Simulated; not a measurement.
input.yaml for Na2Se

```yaml
crystal:
  lattice:
    - [0.0, 3.4460625167, 3.4460625167]
    - [3.4460625167, 0.0, 3.4460625167]
    - [3.4460625167, 3.4460625167, 0.0]
  atoms:
    - { symbol: Na, position: [0.25, 0.25, 0.25] }
    - { symbol: Na, position: [0.75, 0.75, 0.75] }
    - { symbol: Se, position: [0.0, 0.0, 0.0] }
basis:
  ecutwfc: 420
  ecutrho_ratio: 4
kpoints:
  mp_grid: { grid: [3, 4, 5] }
hamiltonian:
  xc: lda
scf:
  occupations: { method: gaussian, width: 0.1 }
output:
  forces: true
  stress: true
  eigenvalues: true
```

Command:

```bash
dft run input.yaml --threads 1 --pin off --max-ram 1331MiB --backend cpu --events-out ev --progress --plain --runs-dir out
```

From the log (HF is the Harris–Foulkes energy, dr2 the density residual in eV):

```text
Warning: crystal.symmetry: narrowed to the stabiliser of the k-point mesh — unitary ops 48 → 2; excluded 46 operations that carry a point of the 3×4×5 mesh (shift [0, 0, 0]) off the mesh (the run samples exactly the mesh kpoints.mp_grid names, as under crystal.symmetry.detect: false, and its converged state has the mesh's symmetry, not the crystal's …
Pseudopotential: Na, paw, valence charge 9, recommended cutoff 420 eV (normal)
Pseudopotential: Se, paw, valence charge 16, recommended cutoff 420 eV (normal)
Crystal: 3 atoms, lattice volume = 81.846 Å³
Basis set: ecut = 420 eV, 1639 PW (Γ)
Bands: 21, of which v1, the nominal top of the filled ones, is band 17 counted from 1 (16 counted from 0)
Symmetry: 2 space group operations
k-points: 31 of 60
PAW frozen core: Na, regenerated for the run's functional, and the local potential with it (the file was generated under x = pbe(κ = 0.804, μ = 0.2195), c = pbe(β = 0.0667))
PAW frozen core: Se, regenerated for the run's functional, and the local potential with it (the file was generated under x = pbe(κ = 0.804, μ = 0.2195), c = pbe(β = 0.0667))
Initial density: superposition of atomic densities, corrected by the library's trained network
SCF iter   1: HF=-8319.632729 eV  Δρ=6.18e-3  dr2=1.50e-2
SCF iter   2: HF=-8319.621759 eV  Δρ=1.63e-3  dr2=1.77e-3
SCF iter   3: HF=-8319.621349 eV  Δρ=6.60e-4  dr2=2.33e-4
SCF iter   4: HF=-8319.621287 eV  Δρ=1.61e-4  dr2=3.13e-5
SCF iter   5: HF=-8319.621273 eV  Δρ=2.19e-5  dr2=4.44e-7
SCF iter   6: F=-8319.621273 eV  HF=-8319.621273 eV  Δρ=4.11e-6  dr2=9.09e-9
SCF 1 converged in 6 iterations: F = -8319.621273 eV  dr2 = 9.09e-9
SCF converged after 6 iterations
Free energy (F): -8319.621273 eV
E sigma→0 (E₀):  -8319.621273 eV
Fermi energy:    3.059884 eV
--- Forces (eV/Å), atoms counted from 1 ---
  atom   1  Na    -0.00057390    -0.00031262     0.00016534
  atom   2  Na     0.00057390     0.00031262    -0.00016534
  atom   3  Se     0.00000000     0.00000000     0.00000000
--- Stress (GPa, compression-positive) ---
       -2.515208      -0.001261       0.009919
       -0.001261      -2.447065       0.066651
        0.009919       0.066651      -2.438679
  P = ⅓ Tr σ = -2.4670 GPa (-24.670 kbar)
```

The inputs are trials, many of them unsound on purpose. Their numbers show the effect of the settings and aren't properties of the material.

Wall times with 3 atoms in the input: PBE single point, 2.3 s; LDA single point, 4.8 s. They ran on one thread (processor not recorded). This isn't a like-for-like benchmark. The program was a development build.
